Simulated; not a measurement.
# CrAgO2 under changes of volume

One of the cells (11.903 Å³/atom); the others are scaled copies at fixed shape and fractional positions:

```xyz
4
Lattice="1.4925 0.8617 6.1700 -1.4925 0.8617 6.1700 0.0000 -1.7234 6.1700" Properties=species:S:1:pos:R:3 pbc="T T T"
Ag    0.0000    0.0000    0.0000
Cr    0.0000    0.0000    9.2550
O     0.0000    0.0000   16.4387
O     0.0000    0.0000    2.0713
```

```yaml
Program: an electronic-structure code
Functional: PBE
Potentials_or_basis: all-electron LAPW, scalar-relativistic
Cutoff: 404 eV (chosen from the basis error)
Basis_error_allowed: 0.001 eV/atom
k_mesh: 10 × 10 × 10
Occupations: fermi-dirac, width 0.05 eV
Spin: collinear spin, ferromagnetic start
Starting_moments: "[0.0, 3.0, 0.0, 0.0] μB"
```

```tsv
volume (Å³/atom)	energy over the lowest point (meV/atom)	pressure (GPa)	largest force (eV/Å)
11.189	49.44	17.0	0.347
11.427	27.82	12.2	0.438
11.665	?	?	?
11.903	3.76	4.3	0.601
12.141	0.00	0.9	0.674
12.379	0.98	-2.1	0.742
12.617	6.21	-4.8	0.805
```

Q: What does the run at 11.665 Å³/atom give?

A: Energy over the lowest point 12.83 meV/atom; pressure 8.0 GPa; largest force 0.523 eV/Å.

Worked out: A Birch-Murnaghan fit of order 3 (a polynomial in V^(-2/3)) to the other rows has its minimum at 12.21 Å³/atom with B0 = V·E''(V) = 159 GPa and B' = 4.7 at fixed shape and positions, which overstates the stiffness. It gives 12.83 meV/atom at 11.665 Å³/atom, against the run's 12.83, and -dE/dV = 8.0 GPa, against 8.0.

Energies are extrapolated to zero smearing.

Caveats: a cell with one magnetic atom can't hold antiferromagnetic order, which such compounds often take.

Cost: 7 timed runs behind this (PBE single point; inputs of 4 atoms) needed 54 s to 1.7 min of wall time each (median 59 s), on 4 threads of Intel Xeon at 2.7 GHz. Launch command: `dft run input.yaml --threads 4 --pin off --max-ram 12288MiB --backend cpu --events-out ev --progress --plain --runs-dir out`. The hosts were shared, so the times are rough. The program was a development build.
